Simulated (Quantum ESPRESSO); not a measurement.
# BP (F-43m): from the cell to the phonon bands

Wanted: phonon bands, density of states and zone-centre response of BP (F-43m).

Method: DFT PBE, scalar-relativistic, plane waves, PseudoDojo norm-conserving pseudopotentials, in Quantum ESPRESSO 7.5.

**Measured values to reproduce.**

“Thermal expansion coefficients of high thermal conducting BAs and BP materials” (2019, arxiv:1906.04101) reports for BP, zinc blende, by single-crystal XRD (Mo K-alpha) (metal-flux-grown single crystal, 100 K): lattice constant a (cubic a at 100 K) 4.5383 ± 0.0008 Å.

For BP, zinc blende (synthetic BP; powder or crystal not specified, 300 K), “Boron phosphide under pressure: in situ study by Raman scattering and X-ray diffraction” (2015, arxiv:1505.05714) gives, by Raman scattering, 514.5 nm, backscattering: Raman mode (TO at Gamma (T2), ambient spectrum) 794 cm⁻¹ [very weak band; the pressure fit in the same paper quotes about 797 cm-1].

This is a report of a sequence of runs, with most program output left out.

## (1) The starting structure

It takes space group F-43m (No. 216, cubic). Conventional cell: a = 4.538 Å, b = 4.538 Å, c = 4.538 Å, α = 90.00°, β = 90.00°, γ = 90.00°. Nearest to B lie 4 P at 1.97 Å. Nearest to P lie 4 B at 1.97 Å. Farther neighbours are not listed.

Coordinates:

```cif
data_structure
_symmetry_space_group_name_H-M 'F-43m'
_symmetry_Int_Tables_number 216
_cell_length_a 4.5380
_cell_length_b 4.5380
_cell_length_c 4.5380
_cell_angle_alpha 90.000
_cell_angle_beta 90.000
_cell_angle_gamma 90.000
_cell_volume 93.45
loop_
_atom_site_label
_atom_site_type_symbol
_atom_site_symmetry_multiplicity
_atom_site_Wyckoff_symbol
_atom_site_fract_x
_atom_site_fract_y
_atom_site_fract_z
_atom_site_occupancy
B1 B 4 a 0.00000 0.00000 0.00000 1
P1 P 4 d 0.25000 0.25000 0.75000 1
```

## (2) A probe with smearing

A cheap run with smearing and empty bands tells whether the crystal has a gap, which decides between fixed occupations and smearing later on.

probe.in reads:

```
&control
   calculation = 'scf'
   prefix = 'x'
   outdir = './tmp'
   pseudo_dir = './pseudo'
   tprnfor = .true.
   tstress = .true.
   verbosity = 'high'
/
&system
   ibrav = 2
   celldm(1) = 8.57557715
   nat = 2
   ntyp = 2
   ecutwfc = 84.0
   occupations = 'smearing'
   smearing = 'gaussian'
   degauss = 0.01
/
&electrons
   conv_thr = 1.0d-07
   mixing_beta = 0.7
   electron_maxstep = 100
/
ATOMIC_SPECIES
 B      10.8100  B.upf
 P      30.9738  P.upf
ATOMIC_POSITIONS crystal
 B      0.000000000   0.000000000   0.000000000
 P      0.250000000   0.250000000   0.250000000
K_POINTS automatic
 6 6 6 0 0 0
```

Launch:

```sh
$ OMP_NUM_THREADS=1 mpirun -n 4 pw.x -nk 4 -in probe.in > probe.out
```

Wall time 2 s (4 MPI ranks of AMD EPYC 9R14 (Zen 4), shared host); 6.5 s of CPU time.

Numbers from this step:

- volume per atom: 11.68 Å³
- pressure: 1.137 GPa
- gap on the k-mesh: 1.345 eV

A gap of 1.3 eV opens on this mesh, so the crystal is taken as an insulator; the start stands at 1.1 GPa.

## (3) Relaxing the cell and atoms

The relaxation runs at a cutoff a fifth above that of the response, since stress converges more slowly with the basis than frequencies do. Forces and stress are brought to rest with tight thresholds.

relax.in reads:

```
&control
   calculation = 'vc-relax'
   prefix = 'x'
   outdir = './tmp'
   pseudo_dir = './pseudo'
   tprnfor = .true.
   tstress = .true.
   forc_conv_thr = 2.0d-05
   etot_conv_thr = 1.0d-07
   nstep = 40
/
&system
   ibrav = 2
   celldm(1) = 8.57557715
   nat = 2
   ntyp = 2
   ecutwfc = 101
   occupations = 'fixed'
   nbnd = 6
/
&electrons
   conv_thr = 1.0d-11
   mixing_beta = 0.7
   electron_maxstep = 100
/
&ions
/
&cell
   press_conv_thr = 0.2
/
ATOMIC_SPECIES
 B      10.8100  B.upf
 P      30.9738  P.upf
ATOMIC_POSITIONS crystal
 B      0.000000000   0.000000000   0.000000000
 P      0.250000000   0.250000000   0.250000000
K_POINTS automatic
 10 10 10 0 0 0
```

Launch:

```sh
$ OMP_NUM_THREADS=1 mpirun -n 4 pw.x -nk 4 -in relax.in > relax.out
```

Run time: 11 s. Hardware: 4 MPI ranks; 41 s of CPU time.

The steps of the relaxation:

```
step  energy less that of the first step (eV)  largest force (eV/Å)  pressure (GPa)  volume (Å³)
   1                                   0.0000                0.0000            1.00        23.36
   2                                  -0.0004                0.0000            0.17        23.48
   3                                  -0.0004                0.0000            0.00        23.51
   4                                  -0.0004                0.0000            0.00        23.51
   5                                  -0.0005                0.0000            0.00        23.51
```

```csv
"conventional cell, symmetrised",before,after,change
a (Å),4.538,4.547,+0.2 %
b (Å),4.538,4.547,+0.2 %
c (Å),4.538,4.547,+0.2 %
volume (Å³/atom),11.68,11.75,+0.6 %
```

Final coordinates:

```
B P
1.0
    -2.27364    0.00000    2.27364
     0.00000    2.27364    2.27364
    -2.27364    2.27364    0.00000
B P
1 1
Direct
  0.00000 0.00000 0.00000
  0.25000 0.25000 0.25000
```

The last row of the table of steps is pw.x's closing run on a basis chosen anew for the final cell, so its energy can jump.

Numbers from this step:

```yaml
volume_per_atom: 11.75 Å³
pressure: 0 GPa
gap_on_the_k_mesh: 1.260 eV
```

The volume changes by +0.6 % from the cell with which this run began.

## (4) Self-consistent run for the response

The response is built on this ground state, so it is converged far tighter than an energy would need. With a gap, occupations are fixed, which also allows the response to an electric field.

scf.in reads:

```
&control
   calculation = 'scf'
   prefix = 'x'
   outdir = './tmp'
   pseudo_dir = './pseudo'
   tprnfor = .true.
   tstress = .true.
/
&system
   ibrav = 2
   celldm(1) = 8.59309855
   nat = 2
   ntyp = 2
   ecutwfc = 84.0
   occupations = 'fixed'
   nbnd = 6
/
&electrons
   conv_thr = 1.0d-12
   mixing_beta = 0.7
   electron_maxstep = 100
/
ATOMIC_SPECIES
 B      10.8100  B.upf
 P      30.9738  P.upf
ATOMIC_POSITIONS crystal
 B      0.000000000   0.000000000   0.000000000
 P      0.250000000   0.250000000   0.250000000
K_POINTS automatic
 12 12 12 0 0 0
```

Launch:

```sh
$ OMP_NUM_THREADS=1 mpirun -n 4 pw.x -nk 4 -in scf.in > scf.out
```

Run time: 4 s. Hardware: 4 MPI ranks.

This step gave:

- pressure: 0.002 GPa
- gap on the k-mesh: 1.257 eV

The cell stands at 0.002 GPa, close enough for phonons.

## (5) Linear response on the mesh

Linear response treats each wavevector in the unit cell, with no supercell; the 4×4×4 mesh fixes the range of the force constants to be had.

ph.in reads:

```
phonons
&inputph
   prefix = 'x'
   outdir = './tmp'
   fildyn = 'x.dyn'
   tr2_ph = 1.0d-18
   epsil = .true.
   ldisp = .true.
   nq1 = 4
   nq2 = 4
   nq3 = 4
/
```

Launch:

```sh
$ OMP_NUM_THREADS=1 mpirun -n 4 ph.x -nk 4 -in ph.in > ph.out
```

Run time: 21 min. Hardware: 4 MPI ranks.

Numbers from this step:

* miss of the charge sum rule: 0.003410 e
* largest acoustic frequency at the zone centre before the sum rule: -0.84 cm⁻¹
* highest optical zone-centre mode (no LO-TO term): 800.0 cm⁻¹
* lowest optical zone-centre mode: 800.0 cm⁻¹
* mean high-frequency dielectric constant: 9.144
* largest Born charge in size (third of the trace): 0.5024 e
* lowest mode on the q mesh (acoustic ones at the zone centre apart): 178.3 cm⁻¹

Frequencies (cm⁻¹) at each irreducible wavevector; negative means imaginary. Frequencies by wavevector:

```
  q (fractions)  star  mode 1  mode 2  mode 3  mode 4  mode 5  mode 6
          0 0 0     1   -0.84   -0.84   -0.84     800     800     800
       0 0 0.25     8   178.3   178.3   343.6   771.7   771.7   786.6
       0 0 -0.5     4     225     225   505.7   752.2     758     758
    0 0.25 0.25     6   239.1   239.1   360.2   740.9   740.9   799.5
    0 0.25 -0.5    24   284.6   362.7   455.8   693.7   720.5     778
   0 0.25 -0.25    12   262.1   352.1   410.4   706.4   733.4   779.5
    0 -0.5 -0.5     3     314     314     525     702     702     781
0.25 -0.5 -0.25     6   367.1     413   434.7   660.9   701.3   771.8
```

Born charge (rows field, columns displacement), before the sum rule (e), principal values of the symmetric part by kind of site:

```csv
atom,atoms with these values,low,middle,high,mean
B1,1,-0.5024,-0.5024,-0.5024,-0.5024
P2,1,0.4989,0.4989,0.4989,0.4989
```

In full for B1:

```
-0.5024  0.0000  0.0000
 0.0000 -0.5024  0.0000
 0.0000  0.0000 -0.5024
```

High-frequency dielectric tensor:

```
9.14 0.00 0.00
0.00 9.14 0.00
0.00 0.00 9.14
```

The acoustic modes at Γ come out as far as 0.8 cm⁻¹ from zero, where they should vanish, a small numerical error; the Born charges miss their sum rule by 0.0034 e, which is good.

## (6) Fourier transform to real space

The dynamical matrices of the mesh are Fourier-transformed to force constants in real space, after the long-range dipole part is taken out.

q2r.in reads:

```
&input
   fildyn = 'x.dyn'
   zasr = 'simple'
   flfrc = 'x.fc'
/
```

Launch:

```sh
$ q2r.x < q2r.in > q2r.out
```

Wall time 0.71 s (1 thread).

## (7) Dispersion

From the force constants any wavevector is cheap; points of the mesh come back as solved, but for the sum rule and, in polar crystals, the LO-TO term at Γ; the rest is interpolation.

matdyn.in reads:

```
&input
   asr = 'simple'
   flfrc = 'x.fc'
   flfrq = 'x.freq'
   flvec = 'x.modes'
   q_in_band_form = .true.
   q_in_cryst_coord = .true.
/
8
  0.0000000   0.0000000   0.0000000  12  ! GAMMA
  0.0000000   0.5000000   0.5000000  12  ! X
 -0.0000000   0.6250000   0.3750000   1  ! U
 -0.3750000   0.3750000   0.0000000  12  ! K
  0.0000000   0.0000000   0.0000000  12  ! GAMMA
 -0.0000000   0.5000000   0.0000000  12  ! L
 -0.2500000   0.5000000   0.2500000  12  ! W
  0.0000000   0.5000000   0.5000000   1  ! X
```

Launch:

```sh
$ matdyn.x -in matdyn.in > matdyn.out
```

The job ended after 0.65 s (1 thread).

This step gave:

- lowest frequency on the path: 0 cm⁻¹

Matdyn.x, sum rule simple. Phonon branches along the path, in cm⁻¹:

```csv
point,branch 1,branch 2,branch 3,branch 4,branch 5,branch 6
Γ,0,0,0,800,800,804
halfway,239,239,360,741,741,800
X,314,314,525,702,702,781
halfway,314,344,510,690,703,780
U,310,400,470,667,706,780
jump to K,310,400,470,667,706,780
halfway,215,280,356,749,756,780
Γ,0,0,0,800,800,804
halfway,178,178,344,772,772,787
L,225,225,506,752,758,758
halfway,288,343,471,687,728,776
W,367,413,435,661,701,772
halfway,340,348,496,683,702,777
X,314,314,525,702,702,781
```

All branches are real along the path.

## (8) Sums over the zone

Sums over the zone need many more wavevectors than were solved, so the interpolation is sampled on a dense mesh.

matdyn.in reads:

```
&input
   asr = 'simple'
   flfrc = 'x.fc'
   dos = .true.
   fldos = 'x.dos'
   nk1 = 17
   nk2 = 17
   nk3 = 17
   deltaE = 1.0
/
```

Launch:

```sh
$ matdyn.x -in matdyn.in > matdyn.out
```

Elapsed: 9 s, on 1 thread.

Numbers from this step:

* share of modes beyond 3i cm⁻¹ on the dense interpolated mesh: 0
* zero-point energy per atom: 100.0 meV
* heat capacity at 300 K: 14.81 J/(mol atoms K)
* vibrational entropy at 300 K: 10.13 J/(mol atoms K)

The phonon density of states has structure finer than the step of the table below, so its rows give means over 20 cm⁻¹, whole bins alone (the curve runs from 0 to 805 cm⁻¹). Peaks (cm⁻¹: height): total 315.0: 0.0169, 455.0: 0.0147, 705.0: 0.0343, 775.0: 0.0840; B 705.0: 0.0285, 775.0: 0.0733; P 315.0: 0.0139, 455.0: 0.0138, 705.0: 0.00581, 775.0: 0.0107.

Tetrahedra. Phonon density of states against wavenumber; means over each step; values in 1/cm⁻¹/cell:

| wavenumber (cm⁻¹) | total | B | P |
| --- | --- | --- | --- |
| 20 | 1.0e-5 | 1.3e-6 | 6.3e-6 |
| 40 | 4.3e-5 | 1.1e-5 | 2.9e-5 |
| 60 | 1.7e-4 | 4.5e-5 | 1.3e-4 |
| 80 | 3.2e-4 | 8.3e-5 | 2.4e-4 |
| 100 | 5.8e-4 | 1.5e-4 | 4.3e-4 |
| 120 | 8.5e-4 | 2.1e-4 | 6.4e-4 |
| 140 | 0.00129 | 3.2e-4 | 9.7e-4 |
| 160 | 0.00181 | 4.4e-4 | 0.00137 |
| 180 | 0.00260 | 6.2e-4 | 0.00198 |
| 200 | 0.00379 | 8.9e-4 | 0.00291 |
| 220 | 0.00648 | 0.00148 | 0.00501 |
| 240 | 0.00979 | 0.00217 | 0.00762 |
| 260 | 0.0106 | 0.00225 | 0.00837 |
| 280 | 0.0117 | 0.00236 | 0.00932 |
| 300 | 0.0138 | 0.00260 | 0.0112 |
| 320 | 0.0144 | 0.00253 | 0.0119 |
| 340 | 0.0104 | 0.00167 | 0.00870 |
| 360 | 0.00831 | 0.00125 | 0.00706 |
| 380 | 0.00770 | 0.00108 | 0.00662 |
| 400 | 0.00744 | 9.7e-4 | 0.00646 |
| 420 | 0.00467 | 5.7e-4 | 0.00410 |
| 440 | 0.0105 | 7.5e-4 | 0.00976 |
| 460 | 0.0128 | 7.1e-4 | 0.0121 |
| 480 | 0.00670 | 2.7e-4 | 0.00643 |
| 500 | 0.00280 | 7.7e-5 | 0.00273 |
| 520 | 4.8e-4 | 6.2e-6 | 4.8e-4 |
| 540 | 0 | 0 | 0 |
| 560 | 0 | 0 | 0 |
| 580 | 0 | 0 | 0 |
| 600 | 0 | 0 | 0 |
| 620 | 0 | 0 | 0 |
| 640 | 0 | 0 | 0 |
| 660 | 0.00412 | 0.00403 | 9.0e-5 |
| 680 | 0.0115 | 0.0107 | 7.4e-4 |
| 700 | 0.0196 | 0.0166 | 0.00292 |
| 720 | 0.0244 | 0.0200 | 0.00443 |
| 740 | 0.0205 | 0.0164 | 0.00415 |
| 760 | 0.0152 | 0.0119 | 0.00331 |
| 780 | 0.0478 | 0.0414 | 0.00641 |

Harmonic thermodynamic functions per atom, summed over the density of states scaled to three modes an atom; melting is ignored. Thermodynamic functions:

```csv
T (K),F_vib (meV/atom),S (J/mol-atom/K),C_V (J/mol-atom/K)
0,100,0,0
50,100,0.1,0.378
100,99.76,1.049,2.977
200,96.69,5.178,9.618
300,88.77,10.13,14.81
400,75.77,14.88,18.12
500,58.08,19.16,20.15
600,36.22,22.96,21.43
700,10.64,26.33,22.27
800,-18.23,29.34,22.85
900,-50.07,32.06,23.27
1000,-84.6,34.53,23.57
```

At 300 K the heat capacity has reached 59 % of the Dulong-Petit value.

## (9) Zone-centre analysis

A rigid shift of the crystal must cost nothing, but grids and finite bases break this; the acoustic sum rule is imposed before the matrix is diagonalised again. With Born charges the intensities follow, and the static dielectric tensor.

dynmat.in reads:

```
&input
   fildyn = 'x.dyn1'
   asr = 'simple'
   fileig = 'dynmat.eig'
   lperm = .true.
/
```

Launch:

```sh
$ dynmat.x -in dynmat.in > dynmat.out
```

Elapsed: 0.66 s, on 1 thread.

Read from the output:

```yaml
mean_static_dielectric_constant: 9.247
```

Unit eigenvectors of the mass-weighted matrix after the sum rule; no LO-TO term. Modes at Γ, with each element's share of the kinetic energy:

```csv
mode,frequency (cm⁻¹),symmetry,B %,P %
1,0.0,acoustic,26,74
2,0.0,acoustic,26,74
3,0.0,acoustic,26,74
4,800.0,T2,74,26
5,800.0,T2,74,26
6,800.0,T2,74,26
```

Displacements in mode 4 (800.0 cm⁻¹), the largest set to 1:
```
B1   0.00  0.00  1.00
P2   0.00  0.00 -0.35
```

Degenerate modes summed, no LO-TO term. Infrared lines, with heights relative to the strongest:

```
position (cm⁻¹)  lines merged  label  IR intensity, relative
            800             3     T2                     100
```

Static dielectric tensor (ions relaxed, fixed cell):

```
9.25 0.00 0.00
0.00 9.25 0.00
0.00 0.00 9.25
```

The rule moves no optical mode by more than 0.1 cm⁻¹.

## (10) A frozen mode

The atoms are moved along one mode, by 0.015 Å at most in any Cartesian component, and the restoring forces give its frequency without the response code: a check of the response kernel of this functional.

frozen.in reads:

```
&control
   calculation = 'scf'
   prefix = 'x'
   outdir = './tmp'
   pseudo_dir = './pseudo'
   tprnfor = .true.
/
&system
   ibrav = 2
   celldm(1) = 8.59309855
   nat = 2
   ntyp = 2
   ecutwfc = 84.0
   occupations = 'fixed'
   nbnd = 6
/
&electrons
   conv_thr = 1.0d-11
   mixing_beta = 0.7
   electron_maxstep = 100
/
ATOMIC_SPECIES
 B      10.8100  B.upf
 P      30.9738  P.upf
ATOMIC_POSITIONS crystal
 B     -0.003298681   0.003298681  -0.003298681
 P      0.251151143   0.248848857   0.251151143
K_POINTS automatic
 12 12 12 0 0 0
```

Launch:

```sh
$ OMP_NUM_THREADS=1 mpirun -n 4 pw.x -nk 4 -in frozen.in > frozen.out
```

Run time: 9.6 s. Hardware: 4 MPI ranks; 37 s of CPU time.

This step gave:

- gap on the k-mesh: 1.096 eV
- frequency from the forces: 799.8 cm⁻¹
- frequency from linear response: 800 cm⁻¹

The forces give 799.8 cm⁻¹ against 800.0 cm⁻¹ from linear response after the sum rule.

## (11) Sum rules set otherwise (asr crystal)

The rule can be imposed in more than one way; the choices should agree where the raw error is small.

dynmat.in reads:

```
&input
   fildyn = 'x.dyn1'
   asr = 'crystal'
   fileig = 'dynmat.eig'
   lperm = .true.
/
```

Launch:

```sh
$ dynmat.x -in dynmat.in > dynmat.out
```

Elapsed: 0.64 s, on 1 thread.

Zone-centre frequencies as printed; negative means imaginary. Modes:

```csv
mode,frequency (cm⁻¹)
1,0
2,0
3,0
4,800
5,800
6,800
```

Against the first rule no mode moves by more than 0.1 cm⁻¹.

## (12) Sum rules set otherwise (asr no)

Without the rule the raw error of the acoustic modes shows.

dynmat.in reads:

```
&input
   fildyn = 'x.dyn1'
   asr = 'no'
   fileig = 'dynmat.eig'
   lperm = .true.
/
```

Launch:

```sh
$ dynmat.x -in dynmat.in > dynmat.out
```

The job ended after 0.64 s (1 thread).

Zone-centre frequencies as printed; negative means imaginary. Modes:

```
mode  frequency (cm⁻¹)
   1             -0.84
   2             -0.84
   3             -0.84
   4               800
   5               800
   6               800
```

Against the first rule no mode moves by more than 0.9 cm⁻¹.

## (13) The LO-TO splitting (1 0 0)

A longitudinal polar mode sets up a macroscopic field that stiffens it; the term hangs on the direction from which q goes to zero.

dynmat.in reads:

```
&input
   fildyn = 'x.dyn1'
   asr = 'simple'
   fileig = 'dynmat.eig'
   q(1) = 1.0
   q(2) = 0.0
   q(3) = 0.0
/
```

Launch:

```sh
$ dynmat.x -in dynmat.in > dynmat.out
```

Elapsed: 0.63 s, on 1 thread.

Numbers from this step:

```yaml
highest_mode_moved_by_the_lo_to_term: 804.4 cm⁻¹
```

Zone-centre frequencies as printed; negative means imaginary. Modes:

| mode | frequency (cm⁻¹) |
| --- | --- |
| 1 | 0 |
| 2 | 0 |
| 3 | 0 |
| 4 | 800 |
| 5 | 800 |
| 6 | 804.4 |

The field moves one mode, from 800 to 804 cm⁻¹; the others stay.

## (14) The dispersion under another sum rule (asr crystal)

The sum rule corrects the force constants themselves, so it can shift branches at any wavevector, low ones most.

matdyn.in reads:

```
&input
   asr = 'crystal'
   flfrc = 'x.fc'
   flfrq = 'x.freq'
   flvec = 'x.modes'
   q_in_band_form = .true.
   q_in_cryst_coord = .true.
/
8
  0.0000000   0.0000000   0.0000000   8  ! GAMMA
  0.0000000   0.5000000   0.5000000   8  ! X
 -0.0000000   0.6250000   0.3750000   1  ! U
 -0.3750000   0.3750000   0.0000000   8  ! K
  0.0000000   0.0000000   0.0000000   8  ! GAMMA
 -0.0000000   0.5000000   0.0000000   8  ! L
 -0.2500000   0.5000000   0.2500000   8  ! W
  0.0000000   0.5000000   0.5000000   1  ! X
```

Launch:

```sh
$ matdyn.x -in matdyn.in > matdyn.out
```

Wall time 0.64 s (1 thread).

At the labelled points the branches move by no more than 0.1 cm⁻¹.

## (15) A changed mass

Force constants don't depend on the masses, so an isotope effect costs no new response.

matdyn.in reads:

```
&input
   asr = 'simple'
   flfrc = 'x.fc'
   flfrq = 'x.freq'
   flvec = 'x.modes'
   q_in_band_form = .true.
   q_in_cryst_coord = .true.
   amass(1) = 21.62
   amass(2) = 30.974
/
8
  0.0000000   0.0000000   0.0000000   8  ! GAMMA
  0.0000000   0.5000000   0.5000000   8  ! X
 -0.0000000   0.6250000   0.3750000   1  ! U
 -0.3750000   0.3750000   0.0000000   8  ! K
  0.0000000   0.0000000   0.0000000   8  ! GAMMA
 -0.0000000   0.5000000   0.0000000   8  ! L
 -0.2500000   0.5000000   0.2500000   8  ! W
  0.0000000   0.5000000   0.5000000   1  ! X
```

Launch:

```sh
$ matdyn.x -in matdyn.in > matdyn.out
```

It took 0.63 s on 1 thread.

[end of part 1 of 2]

[Host names and launcher messages were left out of these logs when they were recorded.]

[Logs are printed without paths, hosts, clocks, repeated set-up lines and the standing remarks that a program may print on its own settings, such as how far it seeks lower states.]

[Hosts, paths, dates, database ids (printed as entryN), source tags and the programs' standing remarks are cut or masked in the printed files.]
